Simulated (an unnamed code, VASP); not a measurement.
## Two plane-wave programs on AlN

```
CELL_PARAMETERS angstrom
3.31348 0.00000 0.00000
-1.65674 2.86956 0.00000
0.00000 0.00000 4.18759
ATOMIC_POSITIONS crystal
Al 0.33333 0.66667 0.78818
Al 0.66667 0.33333 0.28818
N 0.33333 0.66667 0.17645
N 0.66667 0.33333 0.67645
```

Change from the starting cell: mode 4 frozen in at -0.308 Å and mode 10 at +0.000 Å (largest displacements).

Alike in both runs: task single point; functional PBE; k mesh 9 × 9 × 6; occupations gaussian, width 0.05 eV; no spin polarisation.

```csv
,VASP,unnamed code
version,VASP 6.6.1,unnamed code
potentials or method,"VASP PAW PBE potentials, release 64 (Al, N)","scalar-relativistic, plane waves, PAW"
plane-wave cutoff (eV),520,520
valence electrons in the cell,16,16
```

```csv
,VASP,unnamed code,unnamed code less VASP
gap on the k mesh at the Fermi level (eV),4.03,4.03,-0.003
least direct gap on the mesh (eV),4.03,4.03,-0.003
pressure (GPa),26.0,26.0,+0.02
largest component of the traceless stress (GPa),73.54,73.15,-0.397
rms of the force components (eV/Å),3.766,3.751,-0.0156
```

Atom by atom the forces differ by 0.016 eV/Å (rms over components).

Caveats: so large a pressure means that the cell lies far from this level's equilibrium, or that cutoff or potentials fall short (VASP); an odd mesh through Γ misses points on the zone boundary, where band edges often lie; forces of over 1 eV/Å show positions far from the minimum, so gaps and moduli don't describe the material at rest.

Run times:

- unnamed code: 2.8 s of wall time on 1 thread of an Intel Xeon Platinum 8375C (Ice Lake), started by `dft run input.yaml --threads 1 --pin off --max-ram 2048MiB --backend cpu --events-out ev --progress --plain --runs-dir out`.

Each time is that of a single run on a shared host, so it is rough. A run may also have computed things that aren't shown. The unnamed code was a development build. These times show the scale of the cost.
